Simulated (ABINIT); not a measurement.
# GaAs (Pmm2) in ABINIT: a series of runs

The runs below take GaAs through single point, with r2SCAN, SCAN, revPBE, PW91, WC.

Everything below comes from runs of ABINIT 10.8.3 (patched build). Logs are shortened: lines on timing, memory, paths and dates and some standing lists are left out, and cuts for length are marked. The log counts tension as positive stress, the text compression.

**1. Starting point**

The structure is orthorhombic, space group Pmm2 (No. 25). Conventional cell: a = 2.675 Å, b = 5.269 Å, c = 2.822 Å, α = 90.00°, β = 90.00°, γ = 90.00°. Around As (site symmetry mm2) lie 4 As at 2.68 to 2.82 Å and 2 Ga at 2.82 Å. Ga (site symmetry mm2) is surrounded by 4 Ga at 2.68 to 2.82 Å and 2 As at 2.82 Å.

Measurements of this composition are mostly on another form, of space group No. 216.

**2. Single point, r2SCAN**

Contents of run.abi:

```
pp_dirpath "./"
pseudos "As.GGA_PBE-JTH.xml, Ga.GGA_PBE-JTH.xml"

acell 5.0551364361 9.9578702397 5.3329960963
rprim
     1.0000000000     0.0000000000     0.0000000000
     0.0000000000     1.0000000000     0.0000000000
     0.0000000000     0.0000000000     1.0000000000
ntypat 2
znucl 33 31
natom 2
typat 1 2
xred
     0.0000000000     0.0000000000     0.0006130000
     0.0000000000     0.5000000000     0.6493870000
chkprim 0
chksymtnons 0
tolsym 1.0e-6

ecut 544.227725 eV
pawecutdg 40.0

kptopt 1
ngkpt 10 5 9
nshiftk 1
shiftk 0.0 0.0 0.0

ixc -497498
usekden 1
pawxcdev 0

nband 18
occopt 3
tsmear 0.05 eV

nstep 100
tolvrs 1.0e-7

iomode 3
prtwf 0
prtden 0
prteig 0
prtebands 0
enunit 2
```

Potentials or basis: JTH PAW PBE v2.0.

Command:

```sh
$ abinit run.abi > log 2>&1
```

run.abo:

```text
.Version 10.8.3 of ABINIT
 Symmetries : space group Pm m 2 (# 25); Bravais oP (primitive ortho.)
================================================================================
 Values of the parameters that define the memory need of the present run
     intxc =       0    ionmov =       0      iscf =      17    lmnmax =      18
     lnmax =       6     mgfft =      45  mpssoang =       3    mqgrid =    3001
     natom =       2  nloc_mem =       2    nspden =       1   nspinor =       1
    nsppol =       1      nsym =       4    n1xccc =       1    ntypat =       2
    occopt =       3   xclevel =       2
       mpw =        1162          nfft =       25920          nkpt =          90
 PAW method is used; the additional fine FFT grid is defined by:
   mgfftf=        60    nfftf =     57600
================================================================================
================================================================================

--------------------------------------------------------------------------------
------------- Echo of variables that govern the present computation ------------
--------------------------------------------------------------------------------
 -outvars: echo values of preprocessed input variables --------
            acell      5.0551364361E+00  9.9578702397E+00  5.3329960963E+00 Bohr
              amu      7.49215900E+01  6.97230000E+01
          chkprim           0
      chksymtnons           0
             ecut      2.00000000E+01 Hartree
           enunit           2
                       outvar_i_n : Printing only first  50 k-points.
              ixc     -497498
                       outvar_i_n : Printing only first  50 k-points.
         kptrlatt       10    0    0      0    5    0      0    0    9
          kptrlen      4.79969649E+01
            natom           2
            nband          18
            ngfft          24      45      24
          ngfftdg          30      60      32
             nkpt          90
            nstep         100
             nsym           4
           ntypat           2
                       prtocc : prtvol=0, do not print more k-points.
           occopt           3
        pawecutdg      4.00000000E+01 Hartree
         pawxcdev           0
           prtden           0
        prtebands           0
           prteig           0
          prtkden           1
            prtwf           0
          spgroup          25
           tolsym      1.00000000E-06
           tolvrs      1.00000000E-07
           tsmear      1.83746611E-03 Hartree
            typat      1  2
          usekden           1
           useylm           1
                       outvars : Printing only first  50 k-points.
           xangst      0.0000000000E+00  0.0000000000E+00  1.7299472988E-03
                       0.0000000000E+00  2.6347389982E+00  1.8326350515E+00
            xcart      0.0000000000E+00  0.0000000000E+00  3.2691266070E-03
                       0.0000000000E+00  4.9789351199E+00  3.4631783360E+00
             xred      0.0000000000E+00  0.0000000000E+00  6.1300000000E-04
                       0.0000000000E+00  5.0000000000E-01  6.4938700000E-01
            znucl       33.00000   31.00000

================================================================================

 chkinp: Checking input parameters for consistency.

================================================================================
== DATASET  1 ==================================================================

--- !DatasetInfo
iteration_state: {dtset: 1, }
dimensions: {natom: 2, nkpt: 90, mband: 18, nsppol: 1, nspinor: 1, nspden: 1, mpw: 1162, }
cutoff_energies: {ecut:  20.0, pawecutdg:  40.0, }
electrons: {nelect:   2.80000000E+01, charge:   0.00000000E+00, occopt:   3.00000000E+00, tsmear:   1.83746611E-03, }
meta: {optdriver: 0, ionmov: 0, optcell: 0, iscf: 17, paral_kgb: 0, }
...

 Real(R)+Recip(G) space primitive vectors, cartesian coordinates (Bohr,Bohr^-1):
 R(1)=  5.0551364  0.0000000  0.0000000  G(1)=  0.1978186  0.0000000  0.0000000
 R(2)=  0.0000000  9.9578702  0.0000000  G(2)=  0.0000000  0.1004231  0.0000000
 R(3)=  0.0000000  0.0000000  5.3329961  G(3)=  0.0000000  0.0000000  0.1875119
 Unit cell volume ucvol=  2.6845445E+02 bohr^3
 Angles (23,13,12)=  9.00000000E+01  9.00000000E+01  9.00000000E+01 degrees

 Coarse grid specifications (used for wave-functions):

 getcut: wavevector=  0.0000  0.0000  0.0000  ngfft=  24  45  24
         ecut(hartree)=     20.000   => boxcut(ratio)=   2.19486

 Fine grid specifications (used for densities):

 getcut: wavevector=  0.0000  0.0000  0.0000  ngfft=  30  60  32
         ecut(hartree)=     40.000   => boxcut(ratio)=   2.08446

--- Pseudopotential description ------------------------------------------------
- pspini: atom type   1  psp file is ./As.GGA_PBE-JTH.xml
 Pseudopotential format is: paw10
 basis_size (lnmax)=  6 (lmn_size= 18), orbitals=   0   0   1   1   2   2
 Spheres core radius: rc_sph= 2.10391912
 Shapefunction is BESSEL type: shapef(r,l)=aa(1,l)*jl(q(1,l)*r)+aa(2,l)*jl(q(2,l)*r)
 Radius for shape functions =  1.70360438
 Compensation charge density is not taken into account in XC energy/potential

- pspini: atom type   2  psp file is ./Ga.GGA_PBE-JTH.xml
 Pseudopotential format is: paw10
 basis_size (lnmax)=  6 (lmn_size= 18), orbitals=   0   0   1   1   2   2
 Spheres core radius: rc_sph= 2.10359248
 Shapefunction is BESSEL type: shapef(r,l)=aa(1,l)*jl(q(1,l)*r)+aa(2,l)*jl(q(2,l)*r)
 Radius for shape functions =  1.80829011
 Compensation charge density is not taken into account in XC energy/potential

   1.31748582E+03                                ecore*ucvol(ha*bohr**3)
--------------------------------------------------------------------------------

================================================================================

--- !BeginCycle
iteration_state: {dtset: 1, }
solver: {iscf: 17, nstep: 100, nline: 4, wfoptalg: 10, }
tolerances: {tolvrs: 1.00E-07, }
...

     iter   Etot(hartree)      deltaE(h)  residm     nres2
 ETOT  1  -177.38258649296    -1.774E+02 7.635E+01 1.431E+00
 ETOT  2  -178.55316368206    -1.171E+00 2.974E-02 6.496E-01
 ETOT  3  -178.55604203809    -2.878E-03 1.177E-02 1.525E-01
 ETOT  4  -178.55576274301     2.793E-04 3.195E-03 5.822E-03
 ETOT  5  -178.55580506018    -4.232E-05 4.177E-04 1.276E-03
 ETOT  6  -178.55580595581    -8.956E-07 3.803E-04 4.009E-05
 ETOT  7  -178.55580573262     2.232E-07 1.418E-04 5.538E-06
 ETOT  8  -178.55580580505    -7.243E-08 1.160E-04 1.418E-06
 ETOT  9  -178.55580580583    -7.759E-10 3.691E-05 1.339E-07
 ETOT 10  -178.55580580505     7.805E-10 2.915E-05 6.332E-09

 At SCF step   10       nres2   =  6.33E-09 < tolvrs=  1.00E-07 =>converged.

Result for kinetic energy density :

--------------------------------------------------------------------------------
 Total kinetic energy density [Ha/Bohr^3]
)     Maximum=    3.1702E-01  at reduced coord.    0.8667    0.5000    0.6250
)     Minimum=    3.8891E-03  at reduced coord.    0.5000    0.3167    0.2188
   Integrated=    8.6945E+00
--------------------------------------------------------------------------------

 Cartesian components of stress tensor (hartree/bohr^3)
  sigma(1 1)=  1.54651115E-04  sigma(3 2)=  0.00000000E+00
  sigma(2 2)=  3.57840455E-05  sigma(3 1)=  0.00000000E+00
  sigma(3 3)=  4.28885700E-05  sigma(2 1)=  0.00000000E+00

--- !ResultsGS
iteration_state: {dtset: 1, }
comment   : Summary of ground state results
lattice_vectors:
- [  5.0551364,   0.0000000,   0.0000000, ]
- [  0.0000000,   9.9578702,   0.0000000, ]
- [  0.0000000,   0.0000000,   5.3329961, ]
lattice_lengths: [   5.05514,    9.95787,    5.33300, ]
lattice_angles: [ 90.000,  90.000,  90.000, ] # degrees, (23, 13, 12)
lattice_volume:   2.6845445E+02
convergence: {deltae:  7.805E-10, res2:  6.332E-09, residm:  2.915E-05, diffor: null, }
etotal    :  -1.78555806E+02
entropy   :   0.00000000E+00
fermie    :   2.11217603E-01
cartesian_stress_tensor: # hartree/bohr^3
- [  1.54651115E-04,   0.00000000E+00,   0.00000000E+00, ]
- [  0.00000000E+00,   3.57840455E-05,   0.00000000E+00, ]
- [  0.00000000E+00,   0.00000000E+00,   4.28885700E-05, ]
pressure_GPa:  -2.2882E+00
xred      :
- [  0.0000E+00,   0.0000E+00,   6.1300E-04, As]
- [  0.0000E+00,   5.0000E-01,   6.4939E-01, Ga]
cartesian_forces: # hartree/bohr
- [ -0.00000000E+00,  -0.00000000E+00,  -2.67431910E-03, ]
- [ -0.00000000E+00,  -0.00000000E+00,   2.67431910E-03, ]
force_length_stats: {min:   2.67431910E-03, max:   2.67431910E-03, mean:   2.67431910E-03, }
...

 Integrated electronic density in atomic spheres:
 ------------------------------------------------
 Atom  Sphere_radius  Integrated_density
    1        2.10392         12.54837333
    2        2.10359         10.98409090

================================================================================

 ----iterations are completed or convergence reached----

 Mean square residual over all n,k,spin=   26.434E-09; max=  29.147E-06
 reduced coordinates (array xred) for    2 atoms
       0.000000000000      0.000000000000      0.000613000000
       0.000000000000      0.500000000000      0.649387000000
 rms dE/dt=  8.2357E-03; max dE/dt=  1.3994E-02; dE/dt below (all hartree)
    1       0.000000000000      0.000000000000      0.013993596246
    2       0.000000000000      0.000000000000     -0.014530670388

 cartesian coordinates (angstrom) at end:
    1      0.00000000000000     0.00000000000000     0.00172994729882
    2      0.00000000000000     2.63473899820178     1.83263505145452

 cartesian forces (hartree/bohr) at end:
    1     -0.00000000000000    -0.00000000000000    -0.00267431909931
    2     -0.00000000000000    -0.00000000000000     0.00267431909931
 frms,max,avg= 1.5440189E-03 2.6743191E-03   0.000E+00  0.000E+00  5.035E-05 h/b

 cartesian forces (eV/Angstrom) at end:
    1     -0.00000000000000    -0.00000000000000    -0.13751901727119
    2     -0.00000000000000    -0.00000000000000     0.13751901727119
 frms,max,avg= 7.9396642E-02 1.3751902E-01   0.000E+00  0.000E+00  2.589E-03 e/A
 length scales=  5.055136436100  9.957870239700  5.332996096300 bohr
              =  2.675062998175  5.269477996404  2.822099998082 angstroms
 Fermi (or HOMO) energy (hartree) =   0.21122   Average Vxc (hartree)=  -0.38783
 Eigenvalues (hartree) for nkpt=  90  k points:
 kpt#   1, nband= 18, wtk=  0.00222, kpt=  0.0000  0.0000  0.0000 (reduced coord)
  -1.14266   -1.13902   -1.13901   -1.13825   -1.13777   -0.36211   -0.35821   -0.34835
  -0.34540   -0.34334   -0.31398   -0.08131    0.00287    0.36067    0.42948    0.48400
   0.51683    0.59802
      occupation numbers for kpt#   1
   2.00000    2.00000    2.00000    2.00000    2.00000    2.00000    2.00000    2.00000
   2.00000    2.00000    2.00000    2.00000    2.00000    0.00000    0.00000    0.00000
   0.00000    0.00000
 prteigrs : prtvol=0 or 1, do not print more k-points.

 Fermi (or HOMO) energy (eV) =   5.74752   Average Vxc (eV)= -10.55338
 Eigenvalues (   eV  ) for nkpt=  90  k points:
 kpt#   1, nband= 18, wtk=  0.00222, kpt=  0.0000  0.0000  0.0000 (reduced coord)
 -31.09334  -30.99433  -30.99392  -30.97336  -30.96029   -9.85338   -9.74735   -9.47897
  -9.39882   -9.34264   -8.54387   -2.21250    0.07806    9.81426   11.68671   13.17021
  14.06357   16.27304
 prteigrs : prtvol=0 or 1, do not print more k-points.

--- !EnergyTerms
iteration_state     : {dtset: 1, }
comment             : Components of total free energy in Hartree
kinetic             :  8.69445433881252E+00
hartree             :  5.34443755491550E+01
xc                  : -3.53798204031653E+00
Ewald energy        : -1.09408505030188E+02
psp_core            :  4.90766984733766E+00
local_psp           : -1.45055529433820E+02
PAW spherical_terms :  1.24000350409514E+01
internal            : -1.78555481728068E+02
'-kT*entropy'       : -2.95253209976275E-04
total_energy        : -1.78555776981278E+02
total_energy_eV     : -4.85875021388879E+03
...

--- !EnergyTermsDC
iteration_state     : {dtset: 1, }
comment             : '"Double-counting" decomposition of free energy'
band_energy         : -1.48503459256328E+01
Ewald energy        : -1.09408505030188E+02
psp_core            :  4.90766984733766E+00
xc_dc               : -5.22173356469844E+01
PAW spherical_terms : -6.98699379636861E+00
internal            : -1.78555510551836E+02
'-kT*entropy'       : -2.95253209976275E-04
total_energy_dc     : -1.78555805805046E+02
total_energy_dc_eV  : -4.85875099822349E+03
...

--- !EnergyTermsWithPAWCore
iteration_state     : {dtset: 1, }
comment             : 'Components of total free energy, including PAW core contributions'
Total energy        : -4.20558711836753E+03
Total energy DC     : -4.20558714719130E+03
Total energy (eV)   : -1.14439855469021E+05
Total energy DC (eV): -1.14439856253356E+05
...

 Cartesian components of stress tensor (hartree/bohr^3)
  sigma(1 1)=  1.54651115E-04  sigma(3 2)=  0.00000000E+00
  sigma(2 2)=  3.57840455E-05  sigma(3 1)=  0.00000000E+00
  sigma(3 3)=  4.28885700E-05  sigma(2 1)=  0.00000000E+00

-Cartesian components of stress tensor (GPa)         [Pressure= -2.2882E+00 GPa]
- sigma(1 1)=  4.54999290E+00  sigma(3 2)=  0.00000000E+00
- sigma(2 2)=  1.05280297E+00  sigma(3 1)=  0.00000000E+00
- sigma(3 3)=  1.26182529E+00  sigma(2 1)=  0.00000000E+00

== END DATASET(S) ==============================================================
================================================================================

 -outvars: echo values of variables after computation  --------
            acell      5.0551364361E+00  9.9578702397E+00  5.3329960963E+00 Bohr
           etotal     -1.7855580581E+02
            fcart     -0.0000000000E+00 -0.0000000000E+00 -2.6743190993E-03
                      -0.0000000000E+00 -0.0000000000E+00  2.6743190993E-03
           strten      1.5465111542E-04  3.5784045482E-05  4.2888569967E-05
                       0.0000000000E+00  0.0000000000E+00  0.0000000000E+00
           xangst      0.0000000000E+00  0.0000000000E+00  1.7299472988E-03
                       0.0000000000E+00  2.6347389982E+00  1.8326350515E+00
             xred      0.0000000000E+00  0.0000000000E+00  6.1300000000E-04
                       0.0000000000E+00  5.0000000000E-01  6.4938700000E-01
 Calculation completed.
```

Wall time 3.2 min (1 thread of Arm Neoverse V1, shared host); peak memory 0.16 GiB.

Results:

- Free energy: -4858.7510 eV
- Pressure: -2.3 GPa
- Largest force: 0.138 eV/Å
- Band gap on the k mesh: none (metal or under the smearing width)
- Valence electrons inside the program's atomic spheres: As 12.55; Ga 10.98

Forces on the atoms (eV/Å):
```
As   0.000  0.000 -0.138
Ga   0.000  0.000  0.138
```

Caveat: totals of a meta-GGA on PAW files have another zero than those of a GGA; the PAW data sets were made with another functional, which shifts forces and pressure a little.

(Part 1 of 2 ends here.)
